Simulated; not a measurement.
**LaH3: what the numbers say**

Computed with an electronic-structure code (plane waves, PAW, 420 eV cutoff): PBE, scalar-relativistic, no spin polarisation, Γ-centred 12×12×12 mesh, 0.05 eV Gaussian smearing; PAW files: the program's generated set soft_2.

The chain of runs began from a structure of the Materials Project database, expanded in volume; all values here are this work's own. Such entries can be computed or ordered models and not known phases.

The relaxed structure (symmetry read at 0.01 Å). The structure is cubic, space group Fm-3m (No. 225). Conventional cell: a = 5.569 Å, b = 5.569 Å, c = 5.569 Å, α = 90.00°, β = 90.00°, γ = 90.00°. Around H (site symmetry -43m) lie 4 H at 2.41 Å and 4 La at 2.41 Å. Around H (site symmetry m-3m) lie 8 H at 2.41 Å. Around La (site symmetry m-3m) lie 8 H at 2.41 Å. (Neighbours are counted to 15 % beyond the shortest distance.)

Task: Should it be a metal or an insulator?

Result: Formal charges H⁻, La³⁺ balance and leave closed shells on every ion, yet the run finds no gap: the anions' valence bands overlap the cations' empty bands by 0.2 eV on the mesh. Semilocal functionals make gaps too small, by up to about 1 eV in such compounds, so the real crystal may have a narrow gap or be a semimetal.

Task: How ionic is it?

Result: Bader charges against formal ones: H −0.59 (−1), La +1.76 (+3). The cations give up 59 % of the formal charge; Bader charges stay under formal ones because the anions' density reaches into the cations' basins, the more so the higher the formal charge and the softer the anion.

Task: How stiff is it, in energy terms?

Result: B0·V0 = 78.6 GPa × 10.79 Å³ = 5.30 eV/atom sets the scale: near the minimum ΔE ≈ ½ B0 V0 x², with x = V/V0 − 1, and a pressure of 0.8 GPa squeezes the volume by about 1 %. At the ends of the curve: x = −5.5 % predicts 8.0 meV/atom and the run gives 8.8; x = +10.0 % predicts 26.5 meV/atom and the run gives 22.7. The lopsidedness is anharmonic: atoms resist being pushed together more than being pulled apart.

All results together:

| Quantity | Value |
| --- | --- |
| Volume | 10.79 Å³/atom |
| Band gap | zero (semimetal) |
| Density of states at the Fermi level | about 0.003 states/(eV·atom) (so small a value isn't resolved on this mesh) |
| Bader charges | H -0.61, -0.55; La 1.76 e |
| f electrons (orthogonalised atomic orbitals) | La 0.27 |
| Formation energy from the elements (0 K, uncorrected) | -0.57 eV/atom |
| Bulk modulus (Birch–Murnaghan) | 79 GPa |
| Pressure derivative B0′ | 3.8 |

For elements this heavy, spin–orbit coupling would shift levels and gaps; it isn't included here.

Wall times with 4 atoms in the input, where recorded: PBE fixed-volume relaxation (7 runs), 5.8 to 7.5 s each; PBE single point, 23 s. They ran on 4 threads of Intel Xeon Platinum 8259CL (Skylake/Cascade Lake). Launch command: `dft run input.yaml --threads 4 --pin off --max-ram 7168MiB --backend cpu --events-out ev --progress --plain --runs-dir out`. This isn't a like-for-like benchmark. The hosts were shared, so the times are rough. The program was a development build.
